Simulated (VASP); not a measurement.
The system is CaFe2As2.

```
Ca Fe As
1.0
     0.00000    2.74760    5.90119
     2.74400    0.00000    5.90119
     2.74400    2.74760    0.00000
Ca Fe As
1 2 2
Direct
  0.50000 0.50000 0.50000
  0.25000 0.25000 0.25000
  0.75000 0.75000 0.75000
  0.87624 0.87624 0.12376
  0.12376 0.12376 0.87624
```

The cell is a database's computed one.

Base run:

* Program: VASP 6.6.1
* Functional: PBEsol
* Potentials or basis: VASP PAW PBE potentials, release 64 (Ca_sv, Fe, As)
* Cutoff: 700 eV
* k mesh: 9 × 9 × 9
* Occupations: fermi-dirac, width 0.05 eV
* Spin: collinear spin, ferromagnetic start
* Starting moments: [0.0, 2.5, 2.5, 0.0, 0.0] μB

Its results: band gap on the k mesh none (metal or under the smearing width); pressure -5.3 GPa; net moment 4.88 μB per cell; site moments Ca +0.03; Fe +2.39; As -0.03 μB; largest force 0.585 eV/Å.

The run is repeated on the same cell with these changes: potentials or basis from VASP PAW PBE potentials, release 64 (Ca_sv, Fe, As) to VASP PAW PBE potentials, release 64 (Ca_sv, Fe_sv, As_d); cutoff from 700 eV to 600 eV; valence electrons from 36 to 72. What comes out?

Band gap on the k mesh none (metal or under the smearing width); pressure -6.4 GPa; net moment 4.90 μB per cell; site moments Ca +0.03; Fe +2.30; As -0.04 μB; largest force 0.626 eV/Å.

Caveats: the PAW data sets were made with another functional, which shifts forces and pressure a little; only a ferromagnetic start was run, and an antiferromagnetic order may lie lower in energy.

Timing: of two timed runs behind this (inputs of 5 atoms), the shorter took 25 min of wall time and the longer 29 min, on one MPI rank of Intel Xeon Platinum 8488C (Sapphire Rapids). Launch command: `mpirun -np 1 vasp_std > vasp.out`. The hosts were shared, so the times are rough.
